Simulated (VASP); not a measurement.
Set up this calculation in VASP 6.6.1, as the native input.

* Task: electric field gradients
* Functional: r2SCAN
* Potentials or basis: VASP PAW PBE potentials, release 64 (Cu, Pt)
* Cutoff: 520 eV
* k mesh: 9 × 9 × 9
* Occupations: fermi-dirac, width 0.03 eV
* Spin: no spin polarisation
* Dipole correction: no
* Further INCAR settings: ALGO = Normal; EDIFF = 1e-08; NBANDS = 30

Cu3Pt:

```xyz
4
Lattice="3.6831 0.0000 0.0000 0.0000 3.6831 0.0000 0.0000 0.0000 3.6831" Properties=species:S:1:pos:R:3 pbc="T T T"
Cu    0.0000    1.8415    1.8415
Cu    1.8415    1.8415    0.0000
Cu    1.8415    0.0000    1.8415
Pt    0.0000    0.0000    0.0000
```

The cell comes from a database or a generator and needn't be the stable form of this composition.

One way to write it, as run:

POSCAR

```
Cu3Pt
1.0
    3.6830918900      0.0000000000      0.0000000000
    0.0000000000      3.6830918900      0.0000000000
    0.0000000000      0.0000000000      3.6830918900
Cu Pt
3 1
Direct
    0.0000000000      0.5000000000      0.5000000000
    0.5000000000      0.5000000000      0.0000000000
    0.5000000000      0.0000000000      0.5000000000
    0.0000000000      0.0000000000      0.0000000000
```

INCAR.step1

```
PREC = Accurate
ENCUT = 520
ISMEAR = -1
SIGMA = 0.03
LREAL = F
LASPH = T
NELM = 100
NBANDS = 30
GGA = PE
ALGO = Normal
EDIFF = 1E-4
LWAVE = T
LCHARG = F
```

INCAR.step2

```
PREC = Accurate
ENCUT = 520
EDIFF = 1E-8
ISMEAR = -1
SIGMA = 0.03
LREAL = F
LASPH = T
NELM = 100
ALGO = Normal
ISIF = 2
LWAVE = F
LCHARG = F
METAGGA = R2SCAN
LMIXTAU = T
LEFG = T
NBANDS = 30
ISTART = 1
```

KPOINTS

```
regular mesh
0
Gamma
  9 9 9
```

Potentials or basis: VASP PAW PBE potentials, release 64 (Cu, Pt).

The run is started by

```sh
$ cat potpaw_PBE.64/Cu/POTCAR potpaw_PBE.64/Pt/POTCAR > POTCAR
$ cp INCAR.step1 INCAR
$ mpirun -np 1 vasp_std > vasp.out
$ cp INCAR.step2 INCAR
$ mpirun -np 1 vasp_std > vasp.out
```

Results of the run:

| Property | Result |
| --- | --- |
| Pressure | 1.1 GPa |
| Band gap on the k mesh | none (metal or under the smearing width) |

Caveat: the PAW data sets were made with another functional, which shifts forces and pressure a little.

It took 2.5 min on 1 thread of AMD EPYC 9R14 (Zen 4), with other jobs on the host, peak memory 0.16 GiB.
